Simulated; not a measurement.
**CdS: a relaxation**

The task: find the equilibrium cell of CdS.

Program: an electronic-structure code. Level of theory: DFT PBE, scalar-relativistic, plane waves, PAW. These are calculated values, not measurements.

**Experimental background.**

A printed reference work, data compilation reports, for a bulk crystal of CdS at 300 K: lattice constant a 4.1354 ± 0.0008 Å; lattice constant c 6.712 ± 0.0007 Å.

How close the calculation comes is told below.

## (1) The starting structure

It takes space group P6_3mc (No. 186, hexagonal). Conventional cell: a = 4.135 Å, b = 4.135 Å, c = 6.749 Å, α = 90.00°, β = 90.00°, γ = 120.00°. Cd (site symmetry 3m) has 4 S at 2.51 to 2.60 Å as nearest neighbours. S (site symmetry 3m) has 4 Cd at 2.51 to 2.60 Å as nearest neighbours.

Structure file:

```cif
data_structure
_symmetry_space_group_name_H-M 'P 1'
_symmetry_Int_Tables_number 1
_cell_length_a 4.1348
_cell_length_b 4.1348
_cell_length_c 6.7490
_cell_angle_alpha 90.000
_cell_angle_beta 90.000
_cell_angle_gamma 120.000
_cell_volume 99.93
loop_
_atom_site_label
_atom_site_type_symbol
_atom_site_fract_x
_atom_site_fract_y
_atom_site_fract_z
_atom_site_occupancy
Cd1 Cd 0.33333 0.66667 0.00000 1
Cd2 Cd 0.66667 0.33333 0.50000 1
S1 S 0.33333 0.66667 0.38500 1
S2 S 0.66667 0.33333 0.88500 1
```

Source of the structure: the Crystallography Open Database.

## (2) Quick check of gap, pressure and forces

Contents of input.yaml:

```yaml
crystal:
  lattice:
    - [4.1347992034, 0.0, 0.0]
    - [-2.0673996017, 3.5808411497, 0.0]
    - [0.0, 0.0, 6.749]
  atoms:
    - { symbol: Cd, position: [0.3333333333, 0.6666666667, 0.0] }
    - { symbol: Cd, position: [0.6666666667, 0.3333333333, 0.5] }
    - { symbol: S, position: [0.3333333333, 0.6666666667, 0.385] }
    - { symbol: S, position: [0.6666666667, 0.3333333333, 0.885] }
basis:
  ecutwfc: 420
kpoints:
  mp_grid: { grid: [6, 6, 4] }
hamiltonian:
  xc: pbe
scf:
  occupations: { method: gaussian, width: 0.1 }
output:
  forces: true
  stress: true
  eigenvalues: true
```

Run with:

```sh
dft run input.yaml --threads 4 --pin off --max-ram 9216MiB --backend cpu --events-out ev --progress --plain --runs-dir out
```

Standard output:

```text
Warning: RAYON_NUM_THREADS=4 ignored (pool sized by the plan → 4); use --threads N
Engine: dft, x86_64-unknown-linux-gnu
Pseudopotentials: kind: paw
Pseudopotential: Cd, paw, valence charge 20, recommended cutoff 420 eV (normal), Cd.paw
Pseudopotential: S, paw, valence charge 6, recommended cutoff 420 eV (normal), S.paw
Functional definition: PBE
  parameter kappa = 0.804
  parameter beta = 0.06672455060314922
  exchange = pbe_x(kappa = kappa, mu = beta*pi^2/3)
  correlation = pbe_c(beta = beta)
Crystal: 4 atoms, lattice volume = 99.926 Å³
Basis set: ecut = 420 eV, 1967 PW (Γ), exchange–correlation on 60×60×96 points (8 copies of the dense FFT grid, shifted against one another)
Bands: 32, of which v1, the nominal top of the filled ones, is band 26 counted from 1 (25 counted from 0)
Symmetry: 12 space group operations
Space group: P63mc (ITA 186), of the structure as read, at distance tolerance 4.6e-5 Å
k-points: 21 of 144 (time reversal used)
Non-local potential: Cd, projectors of the file, l = 0: 3, l = 1: 2, l = 2: 2, l = 3: 1
Non-local potential: S, projectors of the file, l = 0: 2, l = 1: 2, l = 2: 2
PAW form: soft (Blöchl's): semilocal exchange-correlation on the pseudo side does not see the compensation charge
PAW one-centre angular grid: Cd, 590 points (default); XC on 64 Gauss nodes
PAW one-centre angular grid: S, 110 points (default); XC on 64 Gauss nodes
Initial density: superposition of atomic densities (neutral atoms: chi_scale 0, normalization atom), corrected by the library's trained network
Initial wavefunctions: pseudopotential atomic-orbital guess
Functional: x = pbe(κ = 0.804, μ = 0.2195149727645171), c = pbe(β = 0.06672455060314922)
SCF iter   1: F=—  HF=-18315.610635 eV  |F-HF|=—  |Δ(HF+E_count)|=         —  Δρ=5.96e-4  dr2=3.78e-4  ethr=1.77e-3  ⟨swp⟩=5.6  Hψ=2596  notcnv=0
preconditioner: auto → Resta (q_TF=auto, 2.447 Å⁻¹)  ε∞=4.7  [insulator: Δε(μ)=1.220 eV  Ē_g=11.650 eV  σ=0.100 eV  W_gap=1.00  n_scr=22 (ndim 8)  ℏωp=22.3 eV  f_vac=0.129  D(μ)=0.00/eV (n_scr^D=0)  ε∞_Penn≈4.7]
SCF iter   2: F=—  HF=-18315.612250 eV  |F-HF|=—  |Δ(HF+E_count)|=   1.61e-3  Δρ=2.96e-4  dr2=9.82e-5  ethr=7.27e-7  ⟨swp⟩=2.8  Hψ=1415  notcnv=0
SCF iter   3: F=—  HF=-18315.612225 eV  |F-HF|=—  |Δ(HF+E_count)|=   2.52e-5  Δρ=1.17e-4  dr2=1.08e-5  ethr=1.89e-7  ⟨swp⟩=2.0  Hψ=1007  notcnv=0
automatic band count: iteration 3 solves 31 bands in place of 32: the levels show a gap, and the empty bands left out lie too high to hold charge; the band table lists the bands solved (type scf.n_extra_bands for more)
SCF iter   4: F=—  HF=-18315.612250 eV  |F-HF|=—  |Δ(HF+E_count)|=   2.54e-5  Δρ=3.83e-5  dr2=1.29e-6  ethr=2.07e-8  ⟨swp⟩=2.0  Hψ=1014  notcnv=0
iter 5 did not close the SCF: its close was put off for the readings that it lacked (scf_convergence_deferred on its scf_iter line)
SCF iter   5: F=-18315.612253 eV  HF=-18315.612253 eV  |F-HF|=1.12e-7  |Δ(HF+E_count)|=   2.95e-6  Δρ=8.57e-6  dr2=8.02e-8  ethr=2.47e-9  ⟨swp⟩=2.0  Hψ=1014  notcnv=0
SCF iter   6: F=-18315.612253 eV  HF=-18315.612253 eV  |F-HF|=2.93e-9  |Δ(HF+E_count)|=   1.29e-7  Δρ=1.92e-6  dr2=4.26e-9  ethr=1.54e-10  ⟨swp⟩=4.2  Hψ=2605  notcnv=0
SCF 1 converged in 6 iterations: F = -18315.612253 eV  dr2 = 4.26e-9
SCF converged after 6 iterations
Free energy (F): -18315.612253 eV
Harris-Foulkes:  -18315.612253 eV  (|F-HF|=2.93e-9)
Internal energy: -18315.612253 eV  (E = F + TS)
E sigma→0 (E₀):  -18315.612253 eV
Fermi energy:    7.421354 eV
--- Per-component energies (eV) ---
  E_band       = -1017.495247
  E_kinetic    = 1223.846222
  E_local      = -8057.010394  (includes V_loc(G=0)·N_el)
  E_nonlocal   = 124.338763
  E_hartree    = 3700.127670
  E_xc         = -547.852213
  E_vxc        = -618.310120  (∫ρ·V_xc dr)
  E_paw        = -9367.603969  (= ΣΔE_a)
  E_vpaw       = -1090.617984  (= ΣTr[D̂ρ^β])
  E_aug_tail   = 0.000031  (compensation charges beyond the density's cutoff)
  E_ewald      = -5391.458364
  E_smearing   = -0.000000  (= −TS)
  E_closure    = 0.000000  (closes the sum)
  Σ components = -18315.612253   (vs F -18315.612253, Δ=0.00e0)
--- Forces (eV/Å), atoms counted from 1 ---
  atom   1  Cd     0.00000000     0.00000000     0.26127462
  atom   2  Cd    -0.00000000    -0.00000000     0.26127462
  atom   3  S     -0.00000000     0.00000000    -0.26127151
  atom   4  S     -0.00000000    -0.00000000    -0.26127151
  max |Σ_I F_I| component: 6.22e-6 eV/Å
--- Stress (GPa, compression-positive) ---
        3.281590      -0.000000      -0.000000
       -0.000000       3.281590       0.000000
       -0.000000       0.000000       1.027427
  P = ⅓ Tr σ = 2.5302 GPa (25.302 kbar)
--- Band table (eV; the first three rows and the last of 21) ---
  k-point 0: bands = ["-94.4730", "-94.4729", "-55.5479", "-55.5473", "-55.5449", "-55.5449", "-55.5448", "-55.5448", "-5.5215", "-5.1092", "-0.8904", "-0.8904", "-0.8212", "-0.8212", "-0.8194", "-0.4484", "-0.4484", "-0.3581", "-0.3581", "-0.0099", "2.5935", "6.1099", "6.1099", "6.7659", "6.8057", "6.8057", "8.0314", "9.5310", "13.2809", "13.2809", "13.5430"]
  k-point 1: bands = ["-94.4730", "-94.4729", "-55.5478", "-55.5474", "-55.5449", "-55.5449", "-55.5448", "-55.5448", "-5.4597", "-5.1673", "-0.8832", "-0.8832", "-0.8342", "-0.8342", "-0.7739", "-0.4327", "-0.4327", "-0.3688", "-0.3688", "-0.2576", "3.1755", "5.8024", "6.2066", "6.2066", "6.6983", "6.6983", "8.8957", "9.6147", "13.0456", "13.3440", "13.3440"]
  k-point 2: bands = ["-94.4730", "-94.4730", "-55.5476", "-55.5476", "-55.5448", "-55.5448", "-55.5448", "-55.5448", "-5.3118", "-5.3118", "-0.8615", "-0.8615", "-0.8615", "-0.8615", "-0.5980", "-0.5980", "-0.3982", "-0.3982", "-0.3982", "-0.3982", "4.4175", "4.4175", "6.4471", "6.4471", "6.4471", "6.4471", "9.6267", "9.6267", "12.9160", "12.9160", "13.6055"]
  k-point 20: bands = ["-94.4729", "-94.4729", "-55.5476", "-55.5476", "-55.5452", "-55.5452", "-55.5451", "-55.5451", "-4.9899", "-4.9899", "-0.6682", "-0.6682", "-0.6588", "-0.6588", "-0.4424", "-0.4424", "-0.4418", "-0.4418", "0.1369", "0.1369", "2.7881", "2.7881", "4.3417", "4.3417", "5.7400", "5.7400", "11.2004", "11.2004", "12.9952", "12.9952", "13.2465"]
```

Wall time 0.57 s (4 threads of AMD EPYC 9R45 (Zen 5), shared host); peak memory 0.4 GiB.

Read-out: pressure 2.5 GPa, largest force 0.26 eV/Å, gap on this mesh 1.23 eV. By this gap the next run takes a mesh of 12×12×4 and a smearing of 0.02 eV.

[end of part 1 of 2]
